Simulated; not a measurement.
The system is YSb.

```
CELL_PARAMETERS angstrom
0.00000 3.09500 3.09500
3.09500 0.00000 3.09500
3.09500 3.09500 0.00000
ATOMIC_POSITIONS crystal
Sb 0.00000 0.00000 0.00000
Y 0.50000 0.50000 0.50000
```

Base run:

| Quantity | Value |
| --- | --- |
| Program | unnamed code |
| Functional | revPBE |
| Potentials or basis | built-in PAW |
| Cutoff | 420 eV (not typed: the program's choice for these potentials) |
| k mesh | 8 × 8 × 8 |
| Occupations | fermi-dirac, width 0.05 eV |
| Spin | no spin polarisation |

Its results: band gap on the k mesh none (metal or under the smearing width); pressure 1.7 GPa.

Question: The run is repeated on the same cell with these changes: functional from revPBE to PBEsol. What comes out?

Answer: Band gap on the k mesh none (metal or under the smearing width); pressure -2.1 GPa.

PBEsol binds more tightly than revPBE, so the same cell stands under less pressure.

Caveats: spin-orbit coupling is left out, which moves the levels of the heavy elements; the PAW data sets come from PBE, with cores solved anew for the run's functional, which leaves a small shift of forces and pressure.

Wall times with 2 atoms in the input: PBEsol band structure, 2.3 s; revPBE band structure, 2.3 s. They ran on 2 threads of Arm Neoverse V2. This isn't a like-for-like benchmark. The hosts were shared, so the times are rough. The program was a development build.
